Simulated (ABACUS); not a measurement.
NdN:

```
CELL_PARAMETERS angstrom
0.00000 2.56600 2.56600
2.56600 0.00000 2.56600
2.56600 2.56600 0.00000
ATOMIC_POSITIONS crystal
Nd 0.50000 0.50000 0.50000
N 0.00000 0.00000 0.00000
```

| Quantity | Value |
| --- | --- |
| Program | ABACUS 3.10.1 |
| Task | single point |
| Functional | PBE |
| Potentials or basis | PseudoDojo NC SR 0.4.1 PBE standard, lanthanides 3+ (f in core) |
| Cutoff | 1361 eV |
| Density cutoff | 5442 eV |
| Basis | DZP LCAO (the cutoffs set its grid) |
| k mesh | 9 × 9 × 9 |
| Occupations | fermi-dirac, width 0.05 eV |
| Spin | collinear spin, ferromagnetic start |
| Starting moments | [1.0, 1.0] μB |

On this cell: largest force zero by symmetry; net moment 0.00 μB per cell; band gap on the k mesh none (metal or under the smearing width).

The same run follows on a disturbed copy (atoms moved at random, drawn with an rms of 0.05 Å):

```
Nd N
1.0
     0.00000    2.56600    2.56600
     2.56600    0.00000    2.56600
     2.56600    2.56600    0.00000
Nd N
1 1
Direct
  0.50761 0.50136 0.49274
  0.00196 0.99539 0.98329
```

**Question.** What changes?

**Answer.** The energy (extrapolated to zero smearing) moves by -1.0 meV/atom; largest force 0.026 eV/Å; net moment 0.00 μB per cell; band gap on the k mesh 0.14 eV, indirect (least direct gap 0.24 eV).

Forces in eV/Å, atoms in the order of the input:
```
Nd   0.016  0.016  0.014
N   -0.016 -0.016 -0.014
```

Caveats: the atomic orbitals were generated for these runs and aren't a published set; the magnetic or orbital state may not be the lowest; all typed moments are zero, and the program then starts from 1 μB on every atom; spin-orbit coupling is left out, which moves the levels of the heavy elements; the 4f electrons are frozen in the core as for a trivalent ion, so they carry no moment and show no levels; the basis of atomic orbitals isn't converged, which shifts pressures, moduli and gaps.

A k mesh can miss the band edges.

Of two timed runs behind this (PBE single point; inputs of 2 atoms), the shorter took 17 s of wall time and the longer 39 s, on 4 MPI ranks of AMD EPYC 7B13 (Zen 3). Launch command: `OMP_NUM_THREADS=1 mpirun -np 4 abacus > log`. The hosts were shared with other jobs, which can slow a run.
